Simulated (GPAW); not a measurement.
# TiSi (Amm2) in GPAW: a series of runs, part 3 of 3

GPAW 26.7.0. Earlier steps stand in the parts before.

## (5) Relaxation of cell and atoms, PBEsol+D3(BJ)+ATM

File run.py:

```python
from ase import Atoms
from ase.calculators.mixing import SumCalculator
from ase.filters import FrechetCellFilter
from ase.io import write
from ase.optimize import BFGS
from dftd3.ase import DFTD3
from gpaw import GPAW, PW, setup_paths

setup_paths.insert(0, '.')

atoms = Atoms(['Ti', 'Si'],
              cell=[[3.798949, 0.0, 0.0],
                    [0.0, 1.806697, 2.139481],
                    [0.0, -1.806697, 2.139481]],
              scaled_positions=[[0.0, 0.044836, 0.044836],
                                [0.5, 0.556664, 0.556664]],
              pbc=True)

calc = GPAW(mode=PW(600),
            xc='PBEsol',
            kpts={'size': (6, 8, 8), 'gamma': True},
            occupations={'name': 'fermi-dirac', 'width': 0.05},
            nbands=18,
            convergence={'density': 1e-05, 'forces': 0.0001},
            maxiter=150,
            txt='gpaw.txt')
atoms.calc = SumCalculator([calc, DFTD3(damping='d3bj', params_tweaks=dict(method='pbesol', atm=True))])
opt = BFGS(FrechetCellFilter(atoms), trajectory='relax.traj', logfile='-')
done = opt.run(fmax=0.02, steps=60)
calc.write('gs.gpw')
write('result.traj', atoms)
print('Converged:', done)
print('Cell:', atoms.cell.cellpar().round(4))
print('Volume:', round(atoms.get_volume(), 4))
print(atoms.get_scaled_positions().round(5))
```

Potentials or basis: PAW data sets generated in the run's folder for this functional, pw.

On the command line:

```sh
> gpaw-setup -f PBEsol Si Ti
> OMP_NUM_THREADS=1 python run.py
```

gpaw.txt:

```text
__  _  _
 | _ |_)|_||  |
 |__||  | ||/\| - 26.7.0

Input parameters:
  mode=PW(ecut=600.0),
  convergence={'density': 1e-05, 'forces': 0.0001},
  kpts=MonkhorstPack(size=(6, 8, 8), gamma=True),
  maxiter=150,
  nbands=18,
  occupations=Occupations(name='fermi-dirac', width=0.05),
  xc=XC(name='PBEsol')

Diagonalizing LCAO Hamiltonian
Converting LCAO to pw mode

           Si

       Ti

Atoms  # Å, Bohr magnetons
|   | symbol |        x |         y |        z |    initial magnetic moments |
|---|--------|----------|-----------|----------|-----------------------------|
| 0 |     Ti | 0.000000 | -0.000000 | 0.191852 | ( 0.0000,  0.0000,  0.0000) |
| 1 |     Si | 1.899474 |  0.000000 | 2.381944 | ( 0.0000,  0.0000,  0.0000) |

Unit cell  # Å
| periodic |        x |         y |        z |  lengths |    angles |
|----------|----------|-----------|----------|----------|-----------|
|      yes | 3.798949 |  0.000000 | 0.000000 | 3.798949 | 80.359223 |
|      yes | 0.000000 |  1.806697 | 2.139481 | 2.800274 | 90.000000 |
|      yes | 0.000000 | -1.806697 | 2.139481 | 2.800274 | 90.000000 |

Number of symmetries: 4
Symmetry operations  # r_c * U_cc + t_c -> r_c
|   | kind |            matrix            |
|---|------|------------------------------|
| 0 |  E   |  1, 0, 0,  0, 1, 0,  0, 0, 1 |
| 1 |  σ   |  1, 0, 0,  0, 0, 1,  0, 1, 0 |
| 2 |  σ   | -1, 0, 0,  0, 1, 0,  0, 0, 1 |
| 3 |  C2  | -1, 0, 0,  0, 0, 1,  0, 1, 0 |
[... 189 lines left out ...]
No gap
No difference between direct/indirect transitions

Stress tensor  # eV/Ang^3
|        x |        y |        z |
|----------|----------|----------|
| 0.020537 | 0.000000 | 0.000000 |
| 0.000000 | 0.017979 | 0.000000 |
| 0.000000 | 0.000000 | 0.038112 |

Forces  # eV/Ang
|       x |       y |        z |
|---------|---------|----------|
| 0.00000 | 0.00000 |  0.03291 |  # Ti   0
| 0.00000 | 0.00000 | -0.03288 |  # Si   1

Interpolating wave functions to new cell

           Si
[... 20 lines left out ...]
| 0 |  E   |  1, 0, 0,  0, 1, 0,  0, 0, 1 |
| 1 |  σ   |  1, 0, 0,  0, 0, 1,  0, 1, 0 |
| 2 |  σ   | -1, 0, 0,  0, 1, 0,  0, 0, 1 |
| 3 |  C2  | -1, 0, 0,  0, 0, 1,  0, 1, 0 |
[... 188 lines left out ...]
No gap
No difference between direct/indirect transitions

Stress tensor  # eV/Ang^3
|        x |        y |        z |
|----------|----------|----------|
| 0.004210 | 0.000000 | 0.000000 |
| 0.000000 | 0.002960 | 0.000000 |
| 0.000000 | 0.000000 | 0.026389 |

Forces  # eV/Ang
|       x |       y |        z |
|---------|---------|----------|
| 0.00000 | 0.00000 |  0.03543 |  # Ti   0
| 0.00000 | 0.00000 | -0.03542 |  # Si   1

Interpolating wave functions to new cell

           Si
[... 235 lines left out ...]
Atoms  # Å, Bohr magnetons
|   | symbol |        x |         y |        z |    initial magnetic moments |
|---|--------|----------|-----------|----------|-----------------------------|
| 0 |     Ti | 0.000000 | -0.000000 | 0.188678 | ( 0.0000,  0.0000,  0.0000) |
| 1 |     Si | 1.864104 | -0.000000 | 2.299606 | ( 0.0000,  0.0000,  0.0000) |

Unit cell  # Å
| periodic |         x |         y |        z |  lengths |    angles |
|----------|-----------|-----------|----------|----------|-----------|
|      yes |  3.728209 |  0.000000 | 0.000000 | 3.728209 | 81.230147 |
|      yes | -0.000000 |  1.773776 | 2.068399 | 2.724804 | 90.000000 |
|      yes |  0.000000 | -1.773776 | 2.068399 | 2.724804 | 90.000000 |

Number of symmetries: 4
Symmetry operations  # r_c * U_cc + t_c -> r_c
|   | kind |            matrix            |
|---|------|------------------------------|
| 0 |  E   |  1, 0, 0,  0, 1, 0,  0, 0, 1 |
| 1 |  σ   |  1, 0, 0,  0, 0, 1,  0, 1, 0 |
| 2 |  σ   | -1, 0, 0,  0, 1, 0,  0, 0, 1 |
| 3 |  C2  | -1, 0, 0,  0, 0, 1,  0, 1, 0 |
[... 902 lines left out ...]
Atoms  # Å, Bohr magnetons
|   | symbol |        x |         y |        z |    initial magnetic moments |
|---|--------|----------|-----------|----------|-----------------------------|
| 0 |     Ti | 0.000000 | -0.000000 | 0.199472 | ( 0.0000,  0.0000,  0.0000) |
| 1 |     Si | 1.899478 | -0.000000 | 2.199586 | ( 0.0000,  0.0000,  0.0000) |

Unit cell  # Å
| periodic |         x |         y |        z |  lengths |    angles |
|----------|-----------|-----------|----------|----------|-----------|
|      yes |  3.798956 | -0.000000 | 0.000000 | 3.798956 | 84.116958 |
|      yes | -0.000000 |  1.799295 | 1.994223 | 2.685961 | 90.000000 |
|      yes |  0.000000 | -1.799295 | 1.994223 | 2.685961 | 90.000000 |

Number of symmetries: 4
Symmetry operations  # r_c * U_cc + t_c -> r_c
|   | kind |            matrix            |
|---|------|------------------------------|
| 0 |  E   |  1, 0, 0,  0, 1, 0,  0, 0, 1 |
| 1 |  σ   |  1, 0, 0,  0, 0, 1,  0, 1, 0 |
| 2 |  σ   | -1, 0, 0,  0, 1, 0,  0, 0, 1 |
| 3 |  C2  | -1, 0, 0,  0, 0, 1,  0, 1, 0 |
[... 208 lines left out ...]
       Ti

Atoms  # Å, Bohr magnetons
|   | symbol |        x |        y |        z |    initial magnetic moments |
|---|--------|----------|----------|----------|-----------------------------|
| 0 |     Ti | 0.000000 | 0.000000 | 0.202043 | ( 0.0000,  0.0000,  0.0000) |
| 1 |     Si | 1.898523 | 0.000000 | 2.198530 | ( 0.0000,  0.0000,  0.0000) |

Unit cell  # Å
| periodic |         x |         y |         z |  lengths |    angles |
|----------|-----------|-----------|-----------|----------|-----------|
|      yes |  3.797045 |  0.000000 | -0.000000 | 3.797045 | 84.063398 |
|      yes | -0.000000 |  1.798740 |  1.995482 | 2.686524 | 90.000000 |
|      yes |  0.000000 | -1.798740 |  1.995482 | 2.686524 | 90.000000 |
[... 206 lines left out ...]
Forces  # eV/Ang
|       x |        y |        z |
|---------|----------|----------|
| 0.00000 |  0.00000 |  0.00208 |  # Ti   0
| 0.00000 | -0.00000 | -0.00205 |  # Si   1

# Writing to gs.gpw (mode='')
```

Wall time 3.4 min (1 thread of Arm Neoverse V1, shared host); peak memory 0.29 GiB.

Results:

- Free energy: -15.1448 eV
- Relaxed volume: 13.63 Å³/atom
- Relaxed cell: a = 3.797 Å, b = 2.687 Å, c = 2.687 Å, α = 84.06°, β = 90.00°, γ = 90.00°
- Space group after relaxing (to 0.05 Å): Cmmm (No. 65)
- Energy gained by relaxing: 36.5 meV/atom
- Ionic steps: 9
- Pressure after relaxing: -0.1 GPa
- Band gap on the k mesh: none (metal or under the smearing width)
- Dispersion energy per atom: -0.509 eV

Forces in eV/Å, atoms in the order of the input:
```
Ti   0.000  0.000  0.002
Si   0.000  0.000 -0.002
```

Step by step:
```tsv
step	energy change (eV)	largest force (eV/Å)	pressure (GPa)	volume (Å³)
1	0.0000	0.0332	-8.83	29.37
2	-0.0238	0.0358	-6.68	28.86
3	-0.0539	0.0517	0.84	27.35
4	-0.0563	0.0525	0.66	27.36
5	-0.0720	0.0429	0.28	27.22
6	-0.0726	0.0367	0.01	27.24
7	-0.0727	0.0341	-0.02	27.25
8	-0.0730	0.0121	-0.14	27.26
9	-0.0730	0.0021	-0.09	27.26
```

Final structure:
```cif
data_structure
_symmetry_space_group_name_H-M 'P 1'
_symmetry_Int_Tables_number 1
_cell_length_a 3.7970
_cell_length_b 2.6865
_cell_length_c 2.6865
_cell_angle_alpha 84.063
_cell_angle_beta 90.000
_cell_angle_gamma 90.000
_cell_volume 27.26
loop_
_atom_site_label
_atom_site_type_symbol
_atom_site_fract_x
_atom_site_fract_y
_atom_site_fract_z
_atom_site_occupancy
Ti1 Ti 0.00000 0.05063 0.05063 1
Si1 Si 0.50000 0.55088 0.55088 1
```

Caveat: the real-space grid changes only in steps as the cell moves; pairwise dispersion overbinds metals, which lowers pressure and volume.

## (6) Relaxation of cell and atoms, PBEsol+D4

Changes to run.py since step 5:

```diff
@@ -5,3 +5,3 @@
 from ase.optimize import BFGS
-from dftd3.ase import DFTD3
+from dftd4.ase import DFTD4
 from gpaw import GPAW, PW, setup_paths
@@ -26,3 +26,3 @@
             txt='gpaw.txt')
-atoms.calc = SumCalculator([calc, DFTD3(damping='d3bj', params_tweaks=dict(method='pbesol', atm=True))])
+atoms.calc = SumCalculator([calc, DFTD4(method='pbesol')])
 opt = BFGS(FrechetCellFilter(atoms), trajectory='relax.traj', logfile='-')
```

Potentials or basis: PAW data sets generated in the run's folder for this functional, pw.

On the command line:

```sh
> gpaw-setup -f PBEsol Si Ti
> OMP_NUM_THREADS=1 python run.py
```

gpaw.txt:

```text
__  _  _
 | _ |_)|_||  |
 |__||  | ||/\| - 26.7.0

Input parameters:
  mode=PW(ecut=600.0),
  convergence={'density': 1e-05, 'forces': 0.0001},
  kpts=MonkhorstPack(size=(6, 8, 8), gamma=True),
  maxiter=150,
  nbands=18,
  occupations=Occupations(name='fermi-dirac', width=0.05),
  xc=XC(name='PBEsol')

Diagonalizing LCAO Hamiltonian
Converting LCAO to pw mode

           Si

       Ti

Atoms  # Å, Bohr magnetons
|   | symbol |        x |         y |        z |    initial magnetic moments |
|---|--------|----------|-----------|----------|-----------------------------|
| 0 |     Ti | 0.000000 | -0.000000 | 0.191852 | ( 0.0000,  0.0000,  0.0000) |
| 1 |     Si | 1.899474 |  0.000000 | 2.381944 | ( 0.0000,  0.0000,  0.0000) |

Unit cell  # Å
| periodic |        x |         y |        z |  lengths |    angles |
|----------|----------|-----------|----------|----------|-----------|
|      yes | 3.798949 |  0.000000 | 0.000000 | 3.798949 | 80.359223 |
|      yes | 0.000000 |  1.806697 | 2.139481 | 2.800274 | 90.000000 |
|      yes | 0.000000 | -1.806697 | 2.139481 | 2.800274 | 90.000000 |
[... 198 lines left out ...]
No gap
[... 1580 lines left out ...]
  External:          0.000000
  Xc:              -17.400535
  Entropy:          -0.007937
  Spinorbit:         0.000000
  ----------------------------
  Free energy:     -14.141688
  Extrapolated:    -14.137720
[... 203 lines left out ...]
SCF iterations
|iter     | |      energy | eigst |  dens |force |
|---------|-|-------------|-------|-------|------|
|iter:   1| |  -14.138906 | -2.05 |       |      |
|iter:   2| |  -14.138736 | -4.33 | -2.50 |      |
|iter:   3| |  -14.137760c| -4.13 | -2.54 |      |
|iter:   4| |  -14.137739c| -5.95 | -3.33 |      |
|iter:   5| |  -14.137750c| -6.31 | -3.61 |      |
|iter:   6| |  -14.137743c| -6.98 | -3.80 |      |
|iter:   7| |  -14.137744c| -7.67c| -4.63 |      |
|iter:   8| |  -14.137744c| -8.54c| -5.31c|      |
|iter:   9| |  -14.137744c| -9.24c| -5.84c|-3.86 |
|iter:  10| |  -14.137744c| -9.96c| -6.81c|-5.26c|

Converged in 10 steps
Energy contributions relative to reference atoms: (reference = -31069.444358)

Energy contributions:
  Kinetic:          14.950928
  Coulomb:         -11.641883
  Zero:             -0.039868
  External:          0.000000
  Xc:              -17.402933
  Entropy:          -0.007976
  Spinorbit:         0.000000
  ----------------------------
  Free energy:     -14.141732
  Extrapolated:    -14.137744
[... 266 lines left out ...]
Forces  # eV/Ang
|       x |        y |        z |
|---------|----------|----------|
| 0.00000 | -0.00000 | -0.00067 |  # Ti   0
| 0.00000 |  0.00000 |  0.00071 |  # Si   1

# Writing to gs.gpw (mode='')
```

Wall time 3.8 min (1 thread of Arm Neoverse V1, shared host); peak memory 0.29 GiB.

Results:

```
Free energy                            : -14.5619 eV
Relaxed volume                         : 13.91 Å³/atom
Relaxed cell                           : a = 3.798 Å, b = 2.714 Å, c = 2.714 Å, α = 83.84°, β = 90.00°, γ = 90.00°
Space group after relaxing (to 0.05 Å) : Cmmm (No. 65)
Energy gained by relaxing              : 21.1 meV/atom
Ionic steps                            : 10
Pressure after relaxing                : -0.1 GPa
Band gap on the k mesh                 : none (metal or under the smearing width)
Dispersion energy per atom             : -0.210 eV
```

The path:
| step | energy change (eV) | largest force (eV/Å) | pressure (GPa) | volume (Å³) |
| --- | --- | --- | --- | --- |
| 1 | 0.0000 | 0.0331 | -6.23 | 29.37 |
| 2 | -0.0119 | 0.0349 | -4.68 | 29.01 |
| 3 | -0.0276 | 0.0432 | 0.65 | 27.89 |
| 4 | -0.0293 | 0.0445 | 0.70 | 27.86 |
| 5 | -0.0412 | 0.0388 | 0.49 | 27.71 |
| 6 | -0.0417 | 0.0364 | 0.01 | 27.79 |
| 7 | -0.0418 | 0.0339 | -0.06 | 27.80 |
| 8 | -0.0421 | 0.0185 | -0.26 | 27.84 |
| 9 | -0.0422 | 0.0059 | -0.22 | 27.83 |
| 10 | -0.0421 | 0.0007 | -0.08 | 27.81 |

Final structure:
```
Ti Si
1.0
     3.79781    0.00000    0.00000
     0.00000    1.81317    2.01941
     0.00000   -1.81317    2.01941
Ti Si
1 1
Direct
  0.00000 0.05080 0.05080
  0.50000 0.55070 0.55070
```

Caveat: the real-space grid changes only in steps as the cell moves; pairwise dispersion overbinds metals, which lowers pressure and volume.

## (7) Overview

| level | gap on the mesh (eV) | pressure (GPa) | relaxed volume (Å³/atom) |
| --- | --- | --- | --- |
| PBEsol | none | -0.1 | 14.13 |
| PBEsol+D3 | none | -0.1 | 13.65 |
| PBEsol+D3(BJ) | none | 0.2 | 13.49 |
| PBEsol+D3(BJ)+ATM | none | -0.1 | 13.63 |
| PBEsol+D4 | none | -0.1 | 13.91 |

Alike in all rows: task relaxation of cell and atoms; potentials or basis PAW data sets generated in the run's folder for this functional, pw; no spin polarisation; cell relaxed; k mesh 6 × 8 × 8; cutoff (eV) 600; smearing fermi-dirac 0.05 eV.

Caveats: the real-space grid changes only in steps as the cell moves; pairwise dispersion overbinds metals, which lowers pressure and volume (some runs).

Absolute energies hang on the potentials; compare differences alone.
